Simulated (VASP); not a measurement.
Set up this calculation in VASP 6.6.1, as the native input.

```
Task                   : single point
Functional             : r2SCAN
Potentials or basis    : VASP PAW PBE potentials, release 64 (Mg, F)
Cutoff                 : 520 eV
k mesh                 : 6 × 6 × 4
Occupations            : gaussian, width 0.02 eV
Spin                   : no spin polarisation
Further INCAR settings : ALGO = Normal; EDIFF = 1e-07
```

The structure of MgF2 lies in POSCAR:

```
MgF2
1.0
    5.4221200000     -1.9307600000      0.3880100000
    5.4221200000      1.9307600000      0.3880100000
   -4.0151300000      0.0000000000      4.9024100000
Mg F
2 4
Direct
    0.8887300000      0.8887300000      0.1398800000
    0.1112700000      0.1112700000      0.8601200000
    0.6627400000      0.6627400000      0.9102600000
    0.0000000000      0.0000000000      0.5000000000
    0.3372600000      0.3372600000      0.0897400000
    0.0000000000      0.0000000000      1.0000000000
```

The cell comes from a database or a generator and needn't be the stable form of this composition.

The input as run:

INCAR

```
  PREC = Accurate
  ENCUT = 520
  EDIFF = 1E-7
  ISMEAR = 0
  SIGMA = 0.02
  LREAL = False
  LASPH = True
  NELM = 80
  ALGO = Normal
  ISIF = 2
  LWAVE = False
  LCHARG = False
  METAGGA = R2SCAN
  LMIXTAU = True
```

KPOINTS

```
regular mesh
0
Gamma
  6 6 4
```

Potentials or basis: VASP PAW PBE potentials, release 64 (Mg, F).

The run is started by

```console
$ cat potpaw_PBE.64/Mg/POTCAR potpaw_PBE.64/F/POTCAR > POTCAR
$ mpirun -np 1 vasp_std > vasp.out
```

It gave:

| Quantity | Value |
| --- | --- |
| Pressure | -0.8 GPa |
| Largest force | 0.019 eV/Å |
| Band gap on the k mesh | 7.31 eV, indirect (least direct gap 7.38 eV) |

Caveat: the PAW data sets were made with another functional, which shifts forces and pressure a little.

Wall time 14 min on 1 thread of Intel(R) Xeon(R) Platinum 8259CL CPU @ 2.50GHz (Skylake/Cascade Lake), with other jobs on the host, peak memory 0.4 GiB.
